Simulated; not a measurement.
# Yb3In3AuGe2 (P-62m): the equilibrium volume

At what volume is Yb3In3AuGe2 (P-62m) free of pressure?

Computed with an electronic-structure code (DFT PBE, scalar-relativistic, plane waves, PAW, unless a step's input says otherwise).

14 further runs of the same task are left out: 6 that didn't finish, 8 set aside as unsound or not needed.

## (1) The starting structure

The structure is hexagonal, space group P-62m (No. 189). Conventional cell: a = 7.340 Å, b = 7.340 Å, c = 4.436 Å, α = 90.00°, β = 90.00°, γ = 120.00°. Yb (site symmetry m2m) is surrounded by 1 Au at 3.08 Å and 4 Ge at 3.12 Å and 6 In at 3.29 to 3.48 Å. In (site symmetry m2m) is surrounded by 2 Ge at 2.81 Å and 2 Au at 2.87 Å and 2 In at 3.16 Å. Ge (site symmetry -6) has 3 In at 2.81 Å and 6 Yb at 3.12 Å as nearest neighbours. Au (site symmetry -62m) is surrounded by 6 In at 2.87 Å and 3 Yb at 3.08 Å.

Structure file:

```cif
data_structure
_symmetry_space_group_name_H-M 'P 1'
_symmetry_Int_Tables_number 1
_cell_length_a 7.3396
_cell_length_b 7.3396
_cell_length_c 4.4357
_cell_angle_alpha 90.000
_cell_angle_beta 90.000
_cell_angle_gamma 120.000
_cell_volume 206.94
loop_
_atom_site_label
_atom_site_type_symbol
_atom_site_fract_x
_atom_site_fract_y
_atom_site_fract_z
_atom_site_occupancy
Yb1 Yb 0.41970 0.00000 0.50000 1
Yb2 Yb 0.58030 0.58030 0.50000 1
Yb3 Yb 0.00000 0.41970 0.50000 1
In1 In 0.75120 0.00000 0.00000 1
In2 In 0.24880 0.24880 0.00000 1
In3 In 0.00000 0.75120 0.00000 1
Ge1 Ge 0.33333 0.66667 0.00000 1
Ge2 Ge 0.66667 0.33333 0.00000 1
Au1 Au 0.00000 0.00000 0.50000 1
```

## (2) At the starting volume (PBE, 3×3×4 mesh)

File input.yaml:

```yaml
crystal:
  lattice:
    - [7.33960552, 0.0, 0.0]
    - [-3.66980276, 6.35628483, 0.0]
    - [0.0, 0.0, 4.43568789]
  atoms:
    - { symbol: Yb, position: [0.4197, 0.0, 0.5] }
    - { symbol: Yb, position: [0.5803, 0.5803, 0.5] }
    - { symbol: Yb, position: [0.0, 0.4197, 0.5] }
    - { symbol: In, position: [0.7512, 0.0, 0.0] }
    - { symbol: In, position: [0.2488, 0.2488, 0.0] }
    - { symbol: In, position: [0.0, 0.7512, 0.0] }
    - { symbol: Ge, position: [0.3333333333, 0.6666666667, 0.0] }
    - { symbol: Ge, position: [0.6666666667, 0.3333333333, 0.0] }
    - { symbol: Au, position: [0.0, 0.0, 0.5] }
basis:
  ecutwfc: 420
kpoints:
  mp_grid: { grid: [3, 3, 4] }
hamiltonian:
  xc: pbe
scf:
  occupations: { method: gaussian, width: 0.1 }
output:
  forces: true
  stress: true
  eigenvalues: true
```

Started as:

```console
$ dft run input.yaml --threads 8 --pin off --max-ram 14336MiB --backend cpu --events-out ev --progress --plain --runs-dir out
```

After this run come: Relaxing cell and atoms.

What does the calculation give? Wanted: volume; pressure; conventional cell; gap on the mesh.

**Answer**, as computed:

```
         quantity                                                                       value
           volume                                                              23.572 Å³/atom
         pressure                                                                    0.00 GPa
conventional cell  a = 7.431 Å, b = 7.431 Å, c = 4.436 Å, α = 90.00°, β = 90.00°, γ = 120.00°
  gap on the mesh                                                                none (metal)
```

What this shows: From the first run shown, the volume went from 22.99 to 23.57 Å³/atom (+2.5 %) in 2 runs, where the pressure is zero within 0.01 GPa. Spin–orbit coupling is left out, though the cell holds Au; in elements this heavy it can shift levels and gaps by tenths of an eV. Spin polarisation wasn't allowed in this run. No U acts on the 4f shell, so its levels can lie too near the Fermi level.

Wall times with 9 atoms in the input: PBE single point, 5.1 s; PBE cell relaxation, 79 s. They ran on 8 threads of Arm Neoverse V1. Each time covers all that its run computed. The hosts were shared, so the times are rough. The program was a development build.
